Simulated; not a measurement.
YCuO₂ (R-3m)

The calculation used an electronic-structure code, DFT PBE, scalar-relativistic, plane waves, PAW.

Plane waves to 420 eV, a k mesh through Γ of 9×9×9 on the computed 4-atom cell and Gaussian smearing (0.02 eV); no spin polarisation.

The structure is relaxed at this level of theory with its symmetry kept. Whether it is the stable form of this composition wasn't checked.

```cif
data_structure
_symmetry_space_group_name_H-M 'R-3m:H'
_symmetry_Int_Tables_number 166
_cell_length_a 3.5552
_cell_length_b 3.5552
_cell_length_c 17.1241
_cell_angle_alpha 90.000
_cell_angle_beta 90.000
_cell_angle_gamma 120.000
_cell_volume 187.44
loop_
_atom_site_label
_atom_site_type_symbol
_atom_site_symmetry_multiplicity
_atom_site_Wyckoff_symbol
_atom_site_fract_x
_atom_site_fract_y
_atom_site_fract_z
_atom_site_occupancy
Y1 Y 3 b 0.66667 0.33333 0.83333 1
Cu1 Cu 3 a 0.00000 0.00000 0.00000 1
O1 O 6 c 0.33333 0.66667 0.77337 1
```

(1) Formation energy from the elements' standard states (uncorrected)?

(2) Kohn–Sham band gap?

(3) Löwdin character of the top 1 eV of the valence band?

(4) Löwdin character of the lowest 1 eV of the conduction band?

(5) Bader charges (e)?

A ferromagnetic start lost its moments in a first run, so spin was left out; other magnetic orders weren't tried.

## Answers

(1) -2.384 eV/atom.

(2) 2.66 eV.

(3) Cu 3d 81 %, O 2p 13 %.

(4) Y 4d 25 %, Cu 4s 14 %, O 2p 13 %, Cu 3d 11 %, Y 5s 8 %, unprojected 24 %.

(5) Y (1 in the cell) 2.18, Cu (1 in the cell) 0.51, O (2 in the cell) -1.34.

Run times: 4 timed runs behind this took 5.4 to 57 s of wall time each, on one thread (processor not recorded). Among them: PBE single point, 57 s. The program was a development build.
